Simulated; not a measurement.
The system is MnAu.

```
Au Mn
1.0
     3.20776    0.00000    0.00000
     0.00000    3.20776    0.00000
     0.00000    0.00000    3.20776
Au Mn
1 1
Cartesian
  0.0000 0.0000 0.0000
  1.6039 1.6039 1.6039
```

The cell comes from a database or a generator and needn't be the stable form of this composition.

Base run:

- Program: an electronic-structure code
- Functional: PBEsol
- Potentials or basis: built-in PAW
- Cutoff: 420 eV (not typed: the program's choice for these potentials)
- k mesh: 7 × 7 × 7
- Occupations: fermi-dirac, width 0.05 eV
- Spin: collinear spin, ferromagnetic start
- Starting moments: [0.0, 4.0] μB
- Fixed moment: 4 μB

Its results: pressure -7.0 GPa; site moments Au +0.08; Mn +3.84 μB.

Question: The run is repeated on the same cell with these changes: fixed moment from 4 μB to 6 μB; moments at the start from [0.0, 4.0] to [0.0, 6.0]. What comes out?

Answer: Pressure 13.1 GPa; site moments Au +0.61; Mn +4.65 μB.

Caveats: the total moment is fixed, so each spin has its own Fermi level; the PAW data sets come from PBE, with cores solved anew for the run's functional, which leaves a small shift of forces and pressure; the thresholds are loose for stress.

Of two timed runs behind this (PBEsol single point; inputs of 2 atoms), the shorter took 1.7 s of wall time and the longer 1.9 s, on 2 threads of Intel Xeon Platinum 8375C (Ice Lake). The hosts were shared, so the times are rough. The program was a development build.
